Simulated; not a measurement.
# NaTiO2 (R-3m): band structure with PBEsol

Aim: the band structure of NaTiO2 with PBEsol.

All numbers are computed with an electronic-structure code; they aren't measurements. Logs are shortened: lines on timing, memory, paths and dates and some standing lists are left out, and cuts for length are marked.

**1. The crystal as given**

It takes space group R-3m (No. 166, trigonal). Conventional cell: a = 3.013 Å, b = 3.013 Å, c = 16.197 Å, α = 90.00°, β = 90.00°, γ = 120.00°. Ti (site symmetry -3m) is surrounded by 6 O at 2.07 Å. Na (site symmetry -3m) is surrounded by 6 O at 2.35 Å. O (site symmetry 3m) has 3 Ti at 2.07 Å and 3 Na at 2.35 Å as nearest neighbours.

The cell comes from a database or a generator and needn't be the stable form of this composition.

**2. Band structure, PBEsol**

The input, input.yaml:

```yaml
crystal:
  lattice:
    - [1.50659145, 0.8698309792, 5.3990454898]
    - [-1.50659145, 0.8698309792, 5.3990454898]
    - [0.0, -1.7396619584, 5.3990454898]
  atoms:
    - { symbol: Ti, position: [0.5, 0.5, 0.5] }
    - { symbol: Na, position: [0.0, 0.0, 0.0] }
    - { symbol: O, position: [0.23619639, 0.23619639, 0.23619639] }
    - { symbol: O, position: [0.76380361, 0.76380361, 0.76380361] }
hamiltonian:
  xc: pbesol
  pseudopotentials: { kind: paw }
kpoints:
  mp_grid: { grid: [10, 10, 10] }
  band_path:
    path:
      - [[0.0, 0.0, 0.0], [0.5, 0.0, 0.0], [0.5, 0.1839705871, -0.1839705871]]
      - [[0.8160294129, 0.5, 0.1839705871], [0.5, 0.5, 0.5], [0.0, 0.0, 0.0], [0.3419852936, 0.0, -0.3419852936]]
      - [[0.6580147064, 0.3419852936, 0.0], [0.5, 0.5, 0.0], [0.6580147064, 0.6580147064, 0.1839705871], [0.5, 0.5, 0.5]]
      - [[0.5, 0.0, 0.0], [0.8160294129, 0.3419852936, 0.3419852936]]
    npoints: 14
scf:
  occupations: { method: fermi_dirac, width: 0.05 }
  n_extra_bands: 10
output:
  forces: true
  stress: true
  eigenvalues: true
  fatbands: true
```

Potentials or basis: built-in PAW.

Launch:

```console
$ dft run input.yaml --threads 2 --pin off --max-ram 5632MiB --backend cpu --events-out ev --progress --plain --runs-dir out
```

What it wrote:

```text
Warning: RAYON_NUM_THREADS=2 ignored (pool sized by the plan → 2); use --threads N
basis.fft_grid_basis auto: the FFT boxes are laid along the combinations [[1, 0, -1], [0, 1, -1], [0, 0, 1]] of the cell's own vectors, 3.013, 3.013 and 5.672 Å long. The dense box has 24×24×40 points. Along the cell's own vectors, as sized, it would have 40×40×40, 2.78 times as many. Of the 12 symmetry operations that the crystal satisfies within crystal.symmetry.tolerance (time reversal apart; of a slab, those that keep its plane) the dense box along the cell's own vectors carries 12, and the one as laid loses 8 of those. basis.fft_grid_basis: typed keeps the cell's own vectors: state it where this run's energies or levels are differenced outside the engine with another run's, or held beside a run that keeps those vectors.
scf.n_extra_bands = 10 over 17 filled bands (N_el = 33.0): the run solves 27 bands
Engine: dft, aarch64-unknown-linux-gnu
Pseudopotentials: kind: paw
Pseudopotential: Ti, paw, valence charge 12, recommended cutoff 420 eV (normal), Ti.paw
Pseudopotential: Na, paw, valence charge 9, recommended cutoff 420 eV (normal), Na.paw
Pseudopotential: O, paw, valence charge 6, recommended cutoff 420 eV (normal), O.paw
Functional definition: PBEsol
  exchange = pbesol_x
  correlation = pbesol_c
Crystal: 4 atoms, lattice volume = 42.452 Å³
Basis set: ecut = 420 eV, 799 PW (Γ), FFT grids on a1−a3, a2−a3, a3, exchange–correlation on 48×48×80 points (8 copies of the dense FFT grid, shifted against one another)
Bands: 27, of which v1, the nominal top of the filled ones, is band 17 counted from 1 (16 counted from 0)
Symmetry: 12 space group operations
Space group: R-3m (ITA 166), of the structure as read, at distance tolerance 3.5e-5 Å
k-points: 116 of 1000
Non-local potential: Ti, projectors of the file, l = 0: 3, l = 1: 2, l = 2: 3, l = 3: 1
Non-local potential: Na, projectors of the file, l = 0: 3, l = 1: 2, l = 2: 1
Non-local potential: O, projectors of the file, l = 0: 2, l = 1: 2, l = 2: 1
PAW form: soft (Blöchl's): semilocal exchange-correlation on the pseudo side does not see the compensation charge
PAW frozen core: Ti, regenerated for the run's functional, and the local potential with it (the file was generated under x = pbe(κ = 0.804, μ = 0.2195149727645171), c = pbe(β = 0.06672455060314922))
PAW frozen core: Na, regenerated for the run's functional, and the local potential with it (the file was generated under x = pbe(κ = 0.804, μ = 0.2195149727645171), c = pbe(β = 0.06672455060314922))
PAW frozen core: O, regenerated for the run's functional, and the local potential with it (the file was generated under x = pbe(κ = 0.804, μ = 0.2195149727645171), c = pbe(β = 0.06672455060314922))
PAW one-centre angular grid: Ti, 590 points (default); XC on 64 Gauss nodes
PAW one-centre angular grid: Na, 110 points (default); XC on 64 Gauss nodes
PAW one-centre angular grid: O, 110 points (default); XC on 64 Gauss nodes
Initial density: superposition of atomic densities (neutral atoms: chi_scale 0, normalization atom), corrected by the library's trained network
Initial wavefunctions: pseudopotential atomic-orbital guess
Functional: x = pbesol(κ = 0.804, μ = 0.12345679012345678), c = pbesol(β = 0.046)
SCF iter   1: F=—  HF=-5076.457385 eV  |F-HF|=—  |Δ(HF+E_count)|=         —  Δρ=1.69e-2  dr2=9.81e-2  ethr=1.77e-3  ⟨swp⟩=5.6  Hψ=14379  notcnv=0  defer=128
preconditioner: auto → LDOS  [metal: Δε(μ)=0.009 eV  Ē_g=19.105 eV  σ=0.050 eV  W_gap=0.04  n_scr=16 (ndim 8)  ℏωp=27.3 eV  f_vac=0.034  D(μ)=2.32/eV (n_scr^D=28)  β→1.0]
SCF iter   2: F=—  HF=-5076.444280 eV  |F-HF|=—  |Δ(HF+E_count)|=   1.31e-2  Δρ=1.31e-2  dr2=4.46e-2  ethr=2.97e-4  ⟨swp⟩=2.0  Hψ=5887  notcnv=0  defer=377
SCF iter   3: F=—  HF=-5076.431328 eV  |F-HF|=—  |Δ(HF+E_count)|=   1.30e-2  Δρ=8.07e-4  dr2=2.82e-4  ethr=1.35e-4  ⟨swp⟩=2.0  Hψ=4509  notcnv=0  defer=377
SCF iter   4: F=—  HF=-5076.431309 eV  |F-HF|=—  |Δ(HF+E_count)|=   1.95e-5  Δρ=1.65e-4  dr2=7.24e-6  ethr=8.55e-7  ⟨swp⟩=2.0  Hψ=3400  notcnv=0  defer=377
SCF iter   5: F=—  HF=-5076.431299 eV  |F-HF|=—  |Δ(HF+E_count)|=   9.72e-6  Δρ=2.76e-5  dr2=1.46e-7  ethr=2.19e-8  ⟨swp⟩=2.0  Hψ=4293  notcnv=0  defer=377
SCF iter   6: F=-5076.431299 eV  HF=-5076.431299 eV  |F-HF|=5.78e-9  |Δ(HF+E_count)|=   2.76e-7  Δρ=7.02e-6  dr2=1.24e-8  ethr=3.03e-10  ⟨swp⟩=8.1  Hψ=11973  notcnv=0
SCF 1 converged in 6 iterations: F = -5076.431299 eV  dr2 = 1.24e-8
NSCF: frozen V_eff on 130 k-points
SCF converged after 6 iterations
Free energy (F): -5076.431299 eV
Harris-Foulkes:  -5076.431299 eV  (|F-HF|=5.78e-9)
Internal energy: -5076.411803 eV  (E = F + TS)
E sigma→0 (E₀):  -5076.421551 eV
Entropy (-TS):   -0.019496 eV (-4.874 meV/atom)
Fermi energy:    11.688041 eV
--- Per-component energies (eV) ---
  E_band       = -334.699762
  E_kinetic    = 744.909978
  E_local      = -2506.730577  (includes V_loc(G=0)·N_el)
  E_nonlocal   = 220.182614
  E_hartree    = 923.343231
  E_xc         = -283.067244
  E_vxc        = -361.246199  (∫ρ·V_xc dr)
  E_paw        = -1579.308577  (= ΣΔE_a)
  E_vpaw       = -278.510545  (= ΣTr[D̂ρ^β])
  E_aug_tail   = 0.005051  (compensation charges beyond the density's cutoff)
  E_ewald      = -2596.010933
  E_core_change = 0.264654  (= ΣΔE_core)
  E_smearing   = -0.019496  (= −TS)
  E_closure    = -0.000000  (closes the sum)
  Σ components = -5076.431299   (vs F -5076.431299, Δ=0.00e0)
--- Forces (eV/Å), atoms counted from 1 ---
  atom   1  Ti     0.00000000    -0.00000000     0.00000000
  atom   2  Na    -0.00000000    -0.00000000    -0.00000000
  atom   3  O      0.00000000    -0.00000000    -0.03134554
  atom   4  O     -0.00000000     0.00000000     0.03134554
  max |Σ_I F_I| component: 9.25e-18 eV/Å
--- Stress (GPa, compression-positive) ---
       -6.251035       0.000000       0.000000
        0.000000      -6.251035      -0.000000
        0.000000      -0.000000       0.866027
  P = ⅓ Tr σ = -3.8787 GPa (-38.787 kbar)
--- Band table (eV; the first three rows and the last of 116) ---
  k-point 0: bands = ["-46.4176", "-40.5456", "-22.7932", "-22.6180", "-22.6180", "-12.7151", "-12.5592", "-12.5592", "-8.7841", "-7.4602", "3.9483", "5.7602", "5.7602", "7.4732", "7.9268", "7.9268", "11.8448", "11.8448", "12.4755", "13.6025", "14.6951", "14.6951", "17.5136", "19.5528", "25.5514", "27.3546", "27.3546"]
  k-point 1: bands = ["-46.4115", "-40.5433", "-22.7809", "-22.6686", "-22.6278", "-12.7057", "-12.5875", "-12.5642", "-8.6700", "-7.4973", "4.1160", "5.5642", "5.8145", "7.4218", "7.5933", "7.7763", "11.8256", "12.0165", "12.5130", "13.9655", "14.5707", "14.7008", "18.0428", "19.6676", "24.8934", "26.2541", "27.5436"]
  k-point 2: bands = ["-46.3954", "-40.5374", "-22.8007", "-22.7467", "-22.6535", "-12.6816", "-12.6580", "-12.5771", "-8.3800", "-7.5826", "4.5347", "5.2698", "5.9377", "6.3621", "7.4625", "7.6510", "11.6882", "12.3958", "12.6771", "14.0023", "14.7431", "15.3738", "18.9012", "20.0769", "23.7150", "24.8134", "27.4841"]
  k-point 115: bands = ["-46.4175", "-40.5457", "-22.7922", "-22.6180", "-22.6180", "-12.7430", "-12.5592", "-12.5592", "-8.5386", "-7.7118", "4.7267", "5.7978", "5.7978", "6.2142", "7.8564", "7.8564", "11.8577", "11.8577", "12.5248", "14.7414", "14.7414", "15.4279", "16.1797", "19.0775", "25.4856", "26.5979", "26.5979"]
```

Run time: 6.2 s. Hardware: 2 threads of Arm Neoverse V1, shared host; peak memory 0.39 GiB.

What came out:

- Free energy: -5076.4313 eV
- Pressure: -3.9 GPa
- Largest force: 0.031 eV/Å
- Band gap on the k mesh: none (metal or under the smearing width)

Forces on the atoms (eV/Å):
```
Ti   0.000  0.000  0.000
Na   0.000  0.000  0.000
O    0.000  0.000 -0.031
O    0.000  0.000  0.031
```

Levels at the corners of the path, in eV from the Fermi level:
| point | band 14 | band 15 | band 16 | band 17 | band 18 | band 19 |
| --- | --- | --- | --- | --- | --- | --- |
| Γ | -4.21 | -3.76 | -3.76 | 0.16 | 0.16 | 0.79 |
| L | -5.70 | -4.97 | -4.56 | -0.49 | 1.43 | 1.49 |
| B1 | -5.53 | -5.35 | -4.99 | 0.52 | 0.90 | 1.11 |
| B | -5.53 | -5.35 | -4.99 | 0.52 | 0.90 | 1.11 |
| Z | -5.47 | -3.83 | -3.83 | 0.17 | 0.17 | 0.84 |
| Γ | -4.21 | -3.76 | -3.76 | 0.16 | 0.16 | 0.79 |
| X | -5.47 | -5.38 | -5.03 | 0.55 | 0.98 | 1.02 |
| Q | -5.47 | -5.38 | -5.03 | 0.55 | 0.98 | 1.02 |
| F | -5.58 | -4.72 | -4.57 | -0.76 | 1.43 | 1.51 |
| P1 | -5.61 | -4.76 | -4.57 | -0.70 | 1.43 | 1.49 |
| Z | -5.47 | -3.83 | -3.83 | 0.17 | 0.17 | 0.84 |
| L | -5.70 | -4.97 | -4.56 | -0.49 | 1.43 | 1.49 |
| P | -5.61 | -4.76 | -4.57 | -0.70 | 1.43 | 1.49 |

Caveat: the pressure holds a Pulay correction of +0.6 GPa for the finite cutoff; an odd number of electrons without spin polarisation forces a metal; a magnetic or distorted state may lie lower; semilocal functionals often make such compounds metallic where correlation or magnetic order opens a gap, which also shifts bond lengths; the PAW data sets come from PBE, with cores solved anew for the run's functional, which leaves a small shift of forces and pressure.

**3. The reference run**

An earlier run on the cell as given: functional PBEsol; potentials or basis built-in PAW; cutoff 420 eV (not typed: the program's choice for these potentials); k mesh 10 × 10 × 10; occupations fermi-dirac, width 0.05 eV; no spin polarisation.

- Pressure: -3.9 GPa
- Largest force: 0.031 eV/Å
- Band gap on the k mesh: none (metal or under the smearing width)
